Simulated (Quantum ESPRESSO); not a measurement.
FeO2 in Quantum ESPRESSO: the effect of Hubbard term

Crystal: FeO2.

```
Fe O
1.0
     1.49585    0.86363    4.92114
    -1.49585    0.86363    4.92114
     0.00000   -1.72726    4.92114
Fe O
1 2
Direct
  0.50000 0.50000 0.50000
  0.23208 0.23208 0.23208
  0.76792 0.76792 0.76792
```

The cell comes from a database or a generator and needn't be the stable form of this composition.

Alike in all runs:

| Quantity | Value |
| --- | --- |
| Program | Quantum ESPRESSO 7.5 |
| Task | projected density of states |
| Functional | PBEsol |
| Potentials or basis | GBRV 1.5 PBEsol |
| Cutoff | 762 eV |
| Density cutoff | 6095 eV |
| k mesh | 6 × 6 × 6 |
| Occupations | fermi-dirac, width 0.05 eV |
| Spin | collinear spin, ferromagnetic start |
| Starting moments | [3.0, 0.0, 0.0] μB |
| Hubbard projectors | ortho-atomic |
| Mixing beta | 0.3 |
| Most SCF iterations | 120 |
| SCF threshold | 6e-10 Ry |
| Dos occupations | tetrahedra_opt |

```csv
Hubbard term,pressure (GPa),largest force (eV/Å)
none,-24.1,1.62
Fe d U = 2 eV,-8.4,0.61
Fe d U = 3 eV,?,?
Fe d U = 4 eV,-5.2,0.35
Fe d U = 5 eV,-3.6,0.22
Fe d U = 6 eV,-1.9,0.10
Fe d U = 8 eV,1.2,0.12
```

**Question.** What does the run with Hubbard term Fe d U = 3 eV give?

**Answer.** Pressure -6.9 GPa; largest force 0.48 eV/Å.

Worked out: A parabola through the other rows of the pressure, of slope 3.64 GPa per eV there, gives -7.9 GPa, against the run's -6.9. A parabola through the other rows of the largest force, of slope -0.244 eV/Å per eV there, gives 0.50 eV/Å, against the run's 0.48.

Caveats: all runs use coarse meshes; a cell with one magnetic atom can't hold antiferromagnetic order, which such compounds often take; semilocal functionals often make such compounds metallic where correlation or magnetic order opens a gap, which also shifts bond lengths (some runs); forces of over 1 eV/Å show positions far from the minimum, so gaps and moduli don't describe the material at rest (some runs).

Timing: 7 timed runs behind this (inputs of 3 atoms) needed 2 to 2.2 min of wall time each (median 2.2 min), on 2 MPI ranks of Intel Xeon Platinum 8488C (Sapphire Rapids). The hosts were shared, so the times are rough.
